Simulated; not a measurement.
GaAs under changes of volume

One of the cells (22.742 Å³/atom); the others are scaled copies at fixed shape and fractional positions:

```
As Ga
1.0
     3.99359    0.00000    0.00000
    -1.99680    3.45855    0.00000
     0.00000    0.00000    6.58611
As Ga
2 2
Direct
  0.66667 0.33333 0.87402
  0.33333 0.66667 0.37402
  0.66667 0.33333 0.49998
  0.33333 0.66667 0.99998
```

Measurements of this composition are mostly on another form, of space group No. 216.

```yaml
Program: an electronic-structure code
Functional: rPW86-PBE
Potentials_or_basis: built-in PAW
Cutoff: "420 eV (not typed: the program's choice for these potentials)"
k_mesh: 8 × 8 × 4
Occupations: fermi-dirac, width 0.05 eV
Spin: no spin polarisation
```

| volume (Å³/atom) | energy over the lowest point (meV/atom) | pressure (GPa) | gap on the mesh (eV) | largest force (eV/Å) |
| --- | --- | --- | --- | --- |
| 21.377 | 102.15 | 11.3 | 0.78 | 0.049 |
| 21.832 | 73.03 | 9.2 | 0.61 | 0.040 |
| 22.287 | ? | ? | ? | ? |
| 22.742 | 30.90 | 5.7 | 0.30 | 0.025 |
| 23.197 | 16.80 | 4.3 | 0.15 | 0.020 |
| 23.652 | 6.66 | 2.9 | none | 0.016 |
| 24.106 | 0.00 | 1.8 | none | 0.012 |

Task: What does the run at 22.287 Å³/atom give?

Result: Energy over the lowest point 49.47 meV/atom; pressure 7.4 GPa; gap on the mesh 0.45 eV; largest force 0.032 eV/Å.

Worked out: A Birch-Murnaghan fit of order 3 (a polynomial in V^(-2/3)) to the other rows has no minimum within the range. It gives 49.47 meV/atom at 22.287 Å³/atom, against the run's 49.47, and -dE/dV = 7.4 GPa, against 7.4.

Energies are extrapolated to zero smearing.

Caveats: the PAW data sets come from PBE, with cores solved anew for the run's functional, which leaves a small shift of forces and pressure.

Spin-orbit coupling on As, Ga is left out.

A gap of «none» marks a metal or a gap under the smearing width.

Run times: 7 timed runs behind this (rPW86-PBE single point; inputs of 4 atoms) took 1.7 to 2.2 s of wall time each (median 1.9 s), on 2 threads of Intel Xeon Platinum 8581C (Emerald Rapids). Launch command: `dft run input.yaml --threads 2 --pin off --max-ram 5120MiB --backend cpu --events-out ev --progress --plain --runs-dir out`. The hosts were shared, so the times are rough. The program was a development build.
